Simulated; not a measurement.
CuTe:

```xyz
4
Lattice="3.1550 0.0000 0.0000 0.0000 4.0920 0.0000 0.0000 0.0000 6.9560" Properties=species:S:1:pos:R:3 pbc="T T T"
Te    1.5775    2.0460    5.4166
Te    0.0000    0.0000    1.5394
Cu    1.5775    0.0000    3.8070
Cu    0.0000    2.0460    3.1490
```

Base run:

* Program: an electronic-structure code
* Functional: PBEsol
* Potentials or basis: all-electron LAPW, scalar-relativistic
* Cutoff: 269 eV
* Density cutoff: 1077 eV
* Basis error allowed: 0.002 eV/atom
* k mesh: 8 × 7 × 4
* Occupations: fermi-dirac, width 0.05 eV
* Spin: no spin polarisation
* Hubbard terms: Cu d U = 6 eV

Its results: band gap on the k mesh none (metal or under the smearing width); pressure -1.7 GPa; largest force 0.126 eV/Å.

The run is repeated on the same cell with these changes: hubbard terms from Cu d U = 6 eV to Cu d U = 2 eV. What comes out?

Band gap on the k mesh none (metal or under the smearing width); pressure -2.5 GPa; largest force 0.213 eV/Å.

Caveats: U is the effective U less J, on atomic orbitals that reach past the spheres; this functional lacks dispersion, which binds the layers, so the pressure and a relaxed spacing across them are unreliable; U without spin polarisation on a metal has little footing; the U is typed as a test and isn't derived for this compound.

Not every run made on this cell is shown here.

Time and hardware: of two timed runs behind this (inputs of 4 atoms), the shorter took 89 s of wall time and the longer 94 s, on 2 threads of Intel Xeon at 2.5 GHz (Skylake/Cascade Lake). Launch command: `dft run input.yaml --threads 2 --pin off --max-ram 8192MiB --backend cpu --events-out ev --progress --plain --runs-dir out`. The hosts were shared, and the program was a development build.
